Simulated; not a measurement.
A run of the program is set up as follows.

File input.yaml:

```yaml
crystal:
  lattice:
    - [0.0, 2.8385, 2.8385]
    - [2.8385, 0.0, 2.8385]
    - [2.8385, 2.8385, 0.0]
  atoms:
    - { symbol: Yb, position: [0.5, 0.5, 0.5], spin: 1.0 }
    - { symbol: S, position: [0.0, 0.0, 0.0] }
kpoints:
  mp_grid: { grid: [6, 6, 6] }
scf:
  occupations: { method: fermi_dirac, width: 0.05 }
hamiltonian:
  xc: pbe
  pseudopotentials: { kind: all_electron, lapw: { basis_error: 0.001 } }
magnetization:
  spin_polarized: true
output: {}
phonons:
  method: fd
  supercell: [1, 1, 1]
```

Potentials or basis: all-electron LAPW, scalar-relativistic.

Command:

```console
$ dft run input.yaml --threads 2 --pin off --max-ram 6144MiB --backend cpu --events-out ev --progress --plain --runs-dir out
```

Question: Predict the highest phonon frequency at Γ.

Answer: 193 cm⁻¹.

Question: Predict the net moment.

Answer: 0.00 μB per cell.

Phonon frequencies in cm⁻¹ (negative: imaginary):
| q point | frequencies |
| --- | --- |
| (0.000, 0.000, 0.000) | 0 0 0 193 193 193 |

Caveat: a metal's response needs a denser mesh; an open f shell can end in a state above the lowest; the program listed the state as in doubt. The state reached can hang on the start; a lower one may exist.

The PBE phonon run behind this took 46 s of wall time on 2 threads of Arm Neoverse V2, with a peak memory of 0.45 GiB. The host was shared, and the program was a development build.
